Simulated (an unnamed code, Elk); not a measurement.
Band structure of Tc

```
Tc
1.0
     2.74000    0.00000    0.00000
    -1.37000    2.37291    0.00000
     0.00000    0.00000    4.39800
Tc
2
Cartesian
  0.0000 1.5819 1.0995
  1.3700 0.7910 3.2985
```

Atoms are numbered in the order listed.

The cell is COD entry 1541062, as deposited and not checked against the literature; nothing was relaxed.

These are results of DFT, PBE, all-electron APW+lo, Dirac cores, scalar-relativistic bands with second-variational spin-orbit coupling in Elk 11.2.3 with local patches, not measurements.

The runs use a Γ-centred 14×14×8 k mesh, Fermi–Dirac smearing of 0.0272 eV, R·Kmax = 8 on the mean sphere radius, lmax = 10, no spin polarisation; the unnamed code's LAPW agrees with Elk's plain run of this crystal in finding no gap (where the two part, Elk's levels and gaps are left out); second-variational spin–orbit splittings of p shells run somewhat low.

Points in fractions of the reciprocal vectors of this cell: Γ (0, 0, 0), M (0.5, 0, 0), K (0.333, 0.333, 0), A (0, 0, 0.5), L (0.5, 0, 0.5), H (0.333, 0.333, 0.5). The path joins them by straight lines in the order Γ–M–K–Γ–A–L–H–A–L; legs that retrace an earlier one aren't tabulated. Energies are in eV from the Fermi level.

Question: Is there a gap?

Answer: none: bands cross the Fermi level, a metal.

Question: List the levels between -20 and 10 eV at the symmetry points.

Answer: 
Γ: -7.31 (×2), -5.42 (×2), -1.65 (×2), -1.50 (×2), -1.43 (×2), -0.95 (×2), -0.70 (×2), -0.15 (×2), -0.02 (×2), 1.69 (×2), 2.48 (×2), 2.63 (×2)
M: -5.36 (×2), -4.72 (×2), -4.59 (×2), -1.89 (×2), -1.13 (×2), -0.91 (×2), -0.49 (×2), 2.97 (×2), 3.29 (×2), 3.45 (×2), 5.35 (×2), 7.17 (×2)
K: -4.76 (×2), -3.39 (×2), -3.35 (×2), -2.88 (×2), -1.92 (×2), -1.84 (×2), -0.02 (×2), 2.27 (×2), 2.39 (×2), 2.73 (×2), 8.08 (×2), 8.14 (×2), 8.20 (×2)
A: -5.39 (×4), -1.89 (×4), -1.75 (×4), -1.58 (×4), 1.85 (×4), 1.92 (×4)
L: -5.31 (×4), -3.69 (×4), 0.15 (×4), 1.45 (×4), 3.22 (×4), 4.41 (×4)
H: -3.85 (×2), -3.80 (×2), -3.28 (×2), -3.26 (×2), -1.77 (×2), -1.74 (×2), -0.15 (×2), 0.02 (×2), 2.63 (×2), 2.67 (×2), 9.37 (×2), 9.46 (×2)

Wall-clock times with 2 atoms in the input: unnamed code, 47 s on one thread of Arm Neoverse V2. Some hosts were shared, so the times are rough. The unnamed code was a development build.
